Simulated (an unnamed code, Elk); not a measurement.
# Code against code: MoS2 (R3m)

```xyz
3
Lattice="1.5800 0.9122 6.1500 -1.5800 0.9122 6.1500 0.0000 -1.8244 6.1500" Properties=species:S:1:pos:R:3 pbc="T T T"
Mo    0.0000    0.0000    0.0000
S     0.0000    0.0000    4.6125
S     0.0000    0.0000    7.6936
```

Cell and positions are as listed in the database, not relaxed. Both programs use PBEsol, scalar-relativistic bands, a 8×8×8 mesh for the density and a 14×14×14 mesh for the levels. Elk 11.2.3 with local patches: APW+lo, RKmax 7.5, extra and conduction local orbitals on the fine mesh. The unnamed code: LAPW with a basis error target of 1 meV/atom.

(1) Elk gives a gap of 0.913 eV and a least direct gap of 1.830 eV on the mesh. What does the unnamed code give?

(2) How do the interband spectra along x compare, as means of ε₂ over windows of 3 eV (independent particles; Gaussian lines of σ = 0.15 eV in the unnamed code, Lorentzian lines of half width 0.19 eV in Elk)?

No band mass at Γ could be compared: the edges lie elsewhere.

Answers

(1) 0.914 and 1.829 eV: differences of 1 and -1 meV. The mesh misses a band edge: between refined extrema the unnamed code's gap is 0.879 eV.

(2) 

| window (eV) | Elk | unnamed code | unnamed code/Elk |
| --- | --- | --- | --- |
| 3 to 6 | 13.56 | 14.17 | 1.05 |
| 6 to 9 | 4.74 | 4.54 | 0.96 |
| 9 to 12 | 4.42 | 4.62 | 1.04 |
| 12 to 15 | 2.60 | 2.59 | 0.99 |
| 15 to 18 | 1.09 | 1.05 | 0.96 |
| 18 to 21 | 0.39 | 0.35 | 0.89 |
| 21 to 24 | 0.22 | 0.19 | 0.89 |
| 24 to 27 | 0.17 | 0.16 | 0.92 |

Lorentzian tails move some weight between windows, most of all next to a gap or a strong peak.

Caveats: no spin-orbit coupling on heavy atoms; semilocal gaps are low, and what follows the gap (onsets, screening, light masses) shifts with it.

Run times (inputs of 3 atoms), wall time on Arm Neoverse V2, for example: PBEsol band structure in the unnamed code, 6.3 min on one thread. The hosts were shared with other jobs. The unnamed code was a development build.
